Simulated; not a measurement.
NaAsF₆ (R-3) from a database of computed structures at its r2SCAN geometry, run at 2 levels of theory. (Simulation; spin polarisation is off.)

The r2SCAN input:
```yaml
crystal:
  lattice:
    - [2.5770524253, 1.4878619115, 4.7169923352]
    - [-2.5770524253, 1.4878619115, 4.7169923352]
    - [0.0, -2.9757238229, 4.7169923352]
  atoms:
    - { symbol: Na, position: [0.5, 0.5, 0.5] }
    - { symbol: As, position: [0.0, 0.0, 0.0] }
    - { symbol: F, position: [0.340591138, 0.0820703719, 0.7906000357] }
    - { symbol: F, position: [0.7906000357, 0.340591138, 0.0820703719] }
    - { symbol: F, position: [0.0820703719, 0.7906000357, 0.340591138] }
    - { symbol: F, position: [0.659408862, 0.9179296281, 0.2093999643] }
    - { symbol: F, position: [0.2093999643, 0.659408862, 0.9179296281] }
    - { symbol: F, position: [0.9179296281, 0.2093999643, 0.659408862] }
kpoints:
  mp_grid: { grid: [6, 6, 6] }
  band_path:
    path:
      - [0.0, 0.0, 0.0]
      - [-0.5, -0.5, -0.5]
      - [-0.5, -0.2329956976, -0.7670043024]
      - [-0.2329956976, 0.2329956976, -0.5]
      - [0.0, 0.0, -0.5]
      - [0.0, 0.3664978488, -0.3664978488]
      - [-0.3664978488, 0.0, -0.6335021512]
      - [-0.5, 0.0, -0.5]
      - [0.0, 0.5, 0.5]
    npoints: 1
hamiltonian:
  xc: r2scan
scf:
  occupations: { method: fixed }
  n_extra_bands: 6
output:
  forces: true
  stress: true
  eigenvalues: true
```

Main results, then, where recorded, the levels near the gap in eV from the Fermi energy (columns number the bands from 0), one row a point of the path (Γ, T, H₂, H₀, L, S₀, S₂, F, F):
```
Crystal: 8 atoms, lattice volume = 108.518 Å³
Symmetry: 6 space group operations
Space group: R-3 (ITA 148)
```
```
Basis set: ecut = 500 eV, 2759 PW (Γ)
k-points: 40 of 216
SCF converged after 7 iterations
Free energy (F): -11215.003917 eV
Fermi energy:    -0.968066 eV
--- Forces (eV/Å), atoms counted from 1 ---
  atom   1  Na      0.00000      0.00000      0.00000
  atom   2  As      0.00000      0.00000      0.00000
  atom   3  F       0.00004      0.00080    -0.00285
  atom   4  F     -0.00071    -0.00036    -0.00285
  atom   5  F       0.00067    -0.00044    -0.00285
  atom   6  F     -0.00004    -0.00080      0.00285
  atom   7  F       0.00071      0.00036      0.00285
  atom   8  F     -0.00067      0.00044      0.00285
--- Stress (GPa, compression-positive) ---
       -0.000520       0.000000       0.000000
        0.000000      -0.000520       0.000000
        0.000000       0.000000      -0.022517
  P = ⅓ Tr σ = -0.0079 GPa (-0.079 kbar)
```
```tsv
band_30	band_31	band_32	band_33	band_34	band_35
-0.301	-0.064	-0.064	6.681	11.443	13.029
-0.223	-0.044	-0.044	7.514	11.055	12.888
-0.072	-0.036	-0.034	7.680	12.377	12.538
-0.072	-0.036	-0.034	7.680	12.377	12.538
-0.084	-0.046	-0.021	7.547	11.567	12.790
-0.071	-0.050	-0.012	7.661	12.174	12.473
-0.071	-0.050	-0.012	7.661	12.174	12.473
-0.108	-0.087	0.000	7.658	12.100	13.130
-0.108	-0.087	0.000	7.658	12.100	13.130
```

With r2SCAN the valence top lies at F and the conduction bottom at Γ, 6.68 eV higher; the smallest vertical gap, at Γ, is 6.75 eV.

Q: Another run on the same cell gave
```
Basis set: ecut = 420 eV, 2139 PW (Γ)
k-points: 14 of 64
hybrid outer 1: dexx = +2.873e-2 eV, tail = 2.63e-4 eV
hybrid outer 2: dexx = +2.244e-6 eV, tail = 8.48e-8 eV, Δε = 3.89e-3 eV, ΔF = 1.27e-2 eV/Å
hybrid outer 3: dexx = +1.083e-9 eV, tail = 9.14e-10 eV, Δε = 4.38e-5 eV, ΔF = 2.95e-4 eV/Å
hybrid SCF converged: 3 outer / 13 inner (+2 warm-up)
Free energy (F): -11196.054342 eV
Fermi energy:    -2.559529 eV
--- Forces (eV/Å), atoms counted from 1 ---
  atom   1  Na      0.00000      0.00000      0.00000
  atom   2  As      0.00000      0.00000      0.00000
  atom   3  F     -0.09222    -0.19302    -0.14926
  atom   4  F       0.21327      0.01665    -0.14926
  atom   5  F     -0.12106      0.17637    -0.14926
  atom   6  F       0.09222      0.19302      0.14926
  atom   7  F     -0.21327    -0.01665      0.14926
  atom   8  F       0.12106    -0.17637      0.14926
--- Stress (GPa, compression-positive) ---
        0.012918       0.000000       0.000000
        0.000000       0.012918       0.000000
        0.000000       0.000000      -0.039762
  P = ⅓ Tr σ = -0.0046 GPa (-0.046 kbar)
```
```tsv
band_30	band_31	band_32	band_33	band_34	band_35
-0.312	-0.068	-0.068	9.067	13.814	15.359
-0.230	-0.046	-0.046	10.014	13.286	15.169
-0.074	-0.038	-0.035	10.205	14.650	14.820
-0.074	-0.038	-0.035	10.205	14.650	14.820
-0.088	-0.047	-0.022	10.051	13.815	15.034
-0.074	-0.051	-0.013	10.183	14.440	14.758
-0.074	-0.051	-0.013	10.183	14.440	14.758
-0.113	-0.089	0.000	10.178	14.374	15.352
-0.113	-0.089	0.000	10.178	14.374	15.352
```
Which level of theory gave it?

A: It is PBE0, judged by the exchange loop and the size of the gap (a near hybrid could fit too), on 4×4×4; the blocks that differ from the first input, but for the band path:
```yaml
kpoints:
  mp_grid: { grid: [4, 4, 4] }
hamiltonian:
  xc: pbe0
```
PBE0 gives an indirect gap of 9.07 eV, from F to Γ; the least direct gap is 9.14 eV at Γ. The mean stress, 0.0 GPa, is small, and the program warns that its thresholds are loose for a hybrid's stress.

The hybrids run on coarser meshes, which limits their stresses and small splittings of levels.

Totals of different functionals can't be compared.

Spin-orbit coupling is left out.

Wall times with 8 atoms in the input: PBE band structure, 5.6 s; r2SCAN single point, 8.1 s; PBE relaxation, 81 s; r2SCAN relaxation, 91 s; PBE0 single point, 2.2 min. They ran on 4 threads of Arm Neoverse V1. Launch command: `dft run input.yaml --threads 4 --pin off --max-ram 5529MiB --backend cpu --events-out ev --progress --plain --runs-dir out`. Each time covers all that its run computed. The hosts were shared, so the times are rough. The program was a development build.
